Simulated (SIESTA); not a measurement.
Crystal: CdTe.

```
CELL_PARAMETERS angstrom
4.63327 0.00000 0.00000
-2.31663 4.01253 0.00000
0.00000 0.00000 7.60243
ATOMIC_POSITIONS crystal
Te 0.66667 0.33333 0.87464
Te 0.33333 0.66667 0.37464
Cd 0.66667 0.33333 0.50036
Cd 0.33333 0.66667 0.00036
```

Measurements of this composition are mostly on another form, of space group No. 216.

Base run:

| Item | Value |
| --- | --- |
| Program | SIESTA 5.4.2 |
| Functional | LDA |
| Potentials or basis | PseudoDojo 0.4 standard (LDA files) |
| Basis | DZP (energy shift 0.003 Ry; two zetas on semicore shells) |
| Grid cutoff | 800 Ry |
| Energy shift | 0.003 Ry |
| k mesh | 7 × 7 × 4 |
| Occupations | fermi-dirac, width 0.05 eV |
| Spin | no spin polarisation |

Its results: band gap on the k mesh 0.65 eV, direct; pressure -3.1 GPa; largest force 0.008 eV/Å.

The run is repeated on the same cell with these changes: functional from LDA to PBEsol; potentials or basis from PseudoDojo 0.4 standard (LDA files) to PseudoDojo 0.4 standard (PBEsol files). What comes out?

Band gap on the k mesh 0.80 eV, direct; pressure -1.6 GPa; largest force 0.005 eV/Å.

Caveats: spin-orbit coupling is left out, which moves the levels of the heavy elements; the basis of atomic orbitals isn't converged, which shifts pressures, moduli and gaps.

Wall time of the runs with 4 atoms in the input: LDA band structure, 40 s; PBEsol band structure, 45 s. They ran on one thread of Arm Neoverse V2. Launch command of the longer: `siesta < CdTe.fdf > CdTe.out 2>&1`. This isn't a like-for-like benchmark. The hosts were shared, so the times are rough.
